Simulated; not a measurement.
Input and command of a plane-wave DFT calculation:

```yaml
crystal:
  lattice:
    - [-1.6593506691, 1.6593506691, 5.8518402887]
    - [1.6593506691, -1.6593506691, 5.8518402887]
    - [1.6593506691, 1.6593506691, -5.8518402887]
  atoms:
    - { symbol: Cu, position: [0.368419698, 0.368419698, 0.0] }
    - { symbol: Cu, position: [0.631580302, 0.631580302, 0.0] }
    - { symbol: Cd, position: [0.0, 0.0, 0.0] }
basis:
  ecutwfc: 420
kpoints:
  mp_grid: { grid: [8, 8, 8] }
hamiltonian:
  xc: pbesol
scf:
  occupations: { method: gaussian, width: 0.1 }
output:
  forces: true
  stress: true
  eigenvalues: true
relax:
  adjacent_minimum: "off"
  f_tol: 0.05
  max_steps: 60
  cell: { stress_tol: 0.5 }
```

```bash
dft run input.yaml --threads 1 --pin off --max-ram 2560MiB --backend cpu --events-out ev --progress --plain --runs-dir out
```

Processor: Arm Neoverse V1, 1 thread, on a host shared with other jobs.

Task: How long does it run, and how much memory does it take?

Result: About 2 min on 1 thread of Arm Neoverse V1 (shared host), peak memory 0.41 GiB. It solves 35 bands at 59 k points (the mesh reduced by symmetry) with about 827 plane waves (on the last cell), in 106 SCF iterations over 15 ionic steps.
